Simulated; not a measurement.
# Two runs on HgPd

Structure from Materials Project entry mp-2685 (possibly hypothetical), not relaxed further. The listed cell was then made from it by scaling, straining or moving an atom.

First run: DFT, r2SCAN, all-electron LAPW, scalar-relativistic.

Command: `dft run input.yaml --threads 1 --pin off --max-ram 2048MiB --backend cpu --events-out ev --progress --plain --runs-dir out` The run took 54 s on 1 thread of Intel(R) Xeon(R) 6975P-C (Granite Rapids) (shared host).

```yaml
crystal:
  lattice:
    - [2.9994286073, 0.0, 0.0]
    - [0.0, 2.9994286073, 0.0]
    - [0.0, 0.0, 3.6983680756]
  atoms:
    - { symbol: Hg, position: [0.0, 0.0, 0.0] }
    - { symbol: Pd, position: [0.5, 0.5, 0.5] }
kpoints:
  mp_grid: { grid: [12, 12, 10] }
scf:
  occupations: { method: fermi_dirac, width: 0.08 }
hamiltonian:
  xc: r2scan
  pseudopotentials: { kind: all_electron, lapw: { basis_error: 0.0005 } }
output:
  forces: true
  stress: true
  eigenvalues: true
```

Result: converged; pressure 7.46 GPa; no gap on the k mesh; 11 SCF iterations.

Spin polarisation is left out, and whether a magnetic state lies lower isn't shown here.

No spin–orbit coupling, which matters for the heavy atoms here.

A second input differs as follows:

```diff
@@ -10,5 +10,6 @@
   mp_grid: { grid: [12, 12, 10] }
 scf:
-  occupations: { method: fermi_dirac, width: 0.08 }
+  occupations: { method: fixed }
+  max_iter: 50
 hamiltonian:
   xc: r2scan
```

Task: What is wrong with it, and what does the program do?

Result: The fault is fixed occupations whatever the gap. The run converged; energy at zero smearing +261.4 meV/atom from the first run; pressure 12.43 GPa; no gap on the k mesh; 10 SCF iterations. Such numbers aren't properties of the crystal. The log ends:
```
  P = ⅓ Tr σ = 12.4293 GPa (124.293 kbar)
--- Band table (eV; the first three rows and the last of 168) ---
  k-point 0: bands = ["-327.3753", "-327.3753", "-327.3734", "-327.3703", "-327.3654", "-304.4252", "-304.4230", "-304.4230", "-304.4214", "-304.4191", "-94.5069", "-71.1298", "-71.1277", "-71.1240", "-71.1240", "-71.1223", "-71.1223", "-71.1201", "-63.6225", "-42.3482", "-42.3194", "-42.3194", "-28.6032", "-28.5056", "-28.5056", "12.9991", "14.0306", "14.3338", "15.7048", "15.7048", "16.2623", "19.3981", "20.0598", "21.3615", "21.3615", "21.4869", "25.8893", "31.8241", "31.8241", "32.0424", "38.6728", "39.0627", "40.4619", "41.6923"]
  k-point 1: bands = ["-327.3753", "-327.3753", "-327.3734", "-327.3703", "-327.3654", "-304.4252", "-304.4230", "-304.4230", "-304.4214", "-304.4191", "-94.5069", "-71.1298", "-71.1277", "-71.1240", "-71.1240", "-71.1223", "-71.1223", "-71.1201", "-63.6225", "-42.3484", "-42.3193", "-42.3193", "-28.6041", "-28.5056", "-28.5056", "13.1095", "14.0518", "14.4148", "15.7175", "15.7175", "16.2712", "19.3539", "20.0097", "21.2661", "21.2661", "21.4693", "25.0500", "32.1110", "32.1110", "33.1025", "38.7293", "38.9692", "40.4248", "41.6857"]
  k-point 2: bands = ["-327.3753", "-327.3753", "-327.3734", "-327.3703", "-327.3654", "-304.4252", "-304.4230", "-304.4230", "-304.4214", "-304.4191", "-94.5069", "-71.1298", "-71.1277", "-71.1240", "-71.1240", "-71.1223", "-71.1223", "-71.1201", "-63.6225", "-42.3489", "-42.3193", "-42.3193", "-28.6063", "-28.5057", "-28.5057", "13.4011", "14.1087", "14.6793", "15.7519", "15.7519", "16.2947", "19.2376", "19.8282", "21.0263", "21.0263", "21.4229", "23.4407", "32.9213", "32.9213", "35.4073", "38.7323", "38.8869", "40.3164", "41.5112"]
  k-point 167: bands = ["-327.3753", "-327.3753", "-327.3734", "-327.3703", "-327.3654", "-304.4252", "-304.4230", "-304.4230", "-304.4214", "-304.4191", "-94.5038", "-71.1298", "-71.1276", "-71.1239", "-71.1239", "-71.1225", "-71.1225", "-71.1200", "-63.6104", "-42.3675", "-42.3675", "-42.3420", "-28.5950", "-28.5884", "-28.5884", "14.3905", "14.8636", "14.8636", "16.3114", "17.0751", "18.4035", "18.7277", "18.7277", "21.1270", "22.0959", "24.9758", "28.8384", "28.8384", "30.0141", "30.0141", "30.6475", "31.1588", "31.2320", "47.4073"]
```
